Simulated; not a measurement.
The system is Fe.

```xyz
2
Lattice="2.4154 0.0000 0.0000 1.2013 2.3587 0.0000 0.0073 -0.0002 4.2731" Properties=species:S:1:pos:R:3 pbc="T T T"
Fe    0.6084    0.5412    1.0683
Fe    3.0155    1.8173    3.2048
```

This isn't the form of Fe at room conditions, which is bcc.

Base run:

```yaml
Program: an electronic-structure code
Functional: LDA
Potentials_or_basis: all-electron LAPW, scalar-relativistic
Cutoff: 327 eV (chosen from the basis error)
Basis_error_allowed: 0.001 eV/atom
k_mesh: 12 × 11 × 6
Occupations: fermi-dirac, width 0.05 eV
Spin: collinear spin, ferromagnetic start
Starting_moments: "[3.0, 3.0] μB"
```

Its results: pressure -20.3 GPa; net moment 4.86 μB per cell; site moments Fe +2.45 μB; largest force 0.082 eV/Å.

Q: The run is repeated on the same cell with these changes: functional from LDA to PBEsol. What comes out?

A: Pressure -11.9 GPa; net moment 5.00 μB per cell; site moments Fe +2.54 μB; largest force 0.072 eV/Å.

PBEsol binds less tightly than LDA, so the same cell stands under more pressure.

Wall time of the runs with 2 atoms in the input: LDA band structure, 80 s; PBEsol band structure, 82 s. They ran on 2 threads of Arm Neoverse V2. Each time covers all that its run computed. The hosts were shared, so the times are rough. The program was a development build.
